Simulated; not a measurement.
**ZnPt (P4/mmm), stationary points along a deformation path**

The calculation used an electronic-structure code, DFT r2SCAN, scalar-relativistic, plane waves, PAW. Cutoff 500 eV, Γ-centred 18×18×16 k-points, Gaussian smearing of 0.15 eV. Spin–orbit coupling is left out, which can shift energies with elements as heavy as these. No spin polarisation. Energies are free energies at this smearing, counted from the undisturbed cell; pressure is positive in compression.

Zero of the scan (as given, not relaxed at this level; it stands at -3.2 GPa, and it needn't be the usual structure):

```xyz
2
Lattice="2.8640 0.0000 0.0000 0.0000 2.8640 0.0000 0.0000 0.0000 3.5100" Properties=species:S:1:pos:R:3 pbc="T T T"
Zn    1.4320    1.4320    1.7550
Pt    0.0000    0.0000    0.0000
```

At fixed volume and fractional coordinates, lengths along (0.000, 0.000, 1.000) are scaled against those across it; ρ is that ratio over its starting value. V = 14.395 Å³/atom. Δσ is the stress along the axis less the mean stress across it (compression positive).

```
    ρ  ΔE (meV/atom)  Δσ (GPa) space group
0.800           49.6     -3.30       P4/mmm
0.850           44.0      5.82       P4/mmm
0.920           12.8      5.41       P4/mmm
0.960            2.4      2.50       P4/mmm
1.000            0.0     -0.41       P4/mmm
1.050            7.1     -4.73       P4/mmm
1.100           27.2     -9.88       P4/mmm
1.200          109.0    -21.78       P4/mmm
1.300          244.7    -34.90       P4/mmm
```

Question: How does the stress give the slope of the energy, and where is the energy stationary?

Answer: Along the path d ln(length) is 2/3 d ln ρ on the axis and −1/3 d ln ρ across it, so dE/d ln ρ = −(2/3) V Δσ: the energy falls with ρ where Δσ is positive. Δσ vanishes or changes sign between ρ = 0.800 and 0.850, a maximum (near 0.82 by linear interpolation); between ρ = 0.960 and 1.000, a minimum (near 0.99 by linear interpolation). Pairs of stationary points between two samples would go unseen, and could change a minimum read from distant neighbours into a maximum.

Question: Integrate that slope from ρ = 1 to 1.200 by the trapezoid rule.

Answer: With V/N in Å³ and 1 eV/Å³ = 160.2 GPa the slopes at ρ = 1.000, 1.050, 1.100, 1.200 are 25, 284, 592, 1304 meV/atom per unit of ln ρ. The steps add 7.5 + 20.4 + 82.5 = 110.4 meV/atom, against 109.0 from the energies; the trapezoid rule misses the curvature of the slope within each step.

In a metal these slopes depend on the k mesh and the smearing.

Cost: 9 of the runs behind this (r2SCAN single point; inputs of 2 atoms) needed 35 to 50 s of wall time each (median 40 s), on one thread of Arm Neoverse V1. Launch command: `dft run input.yaml --threads 1 --pin off --max-ram 2560MiB --backend cpu --events-out ev --progress --plain --runs-dir out`. The hosts were shared, and the program was a development build.
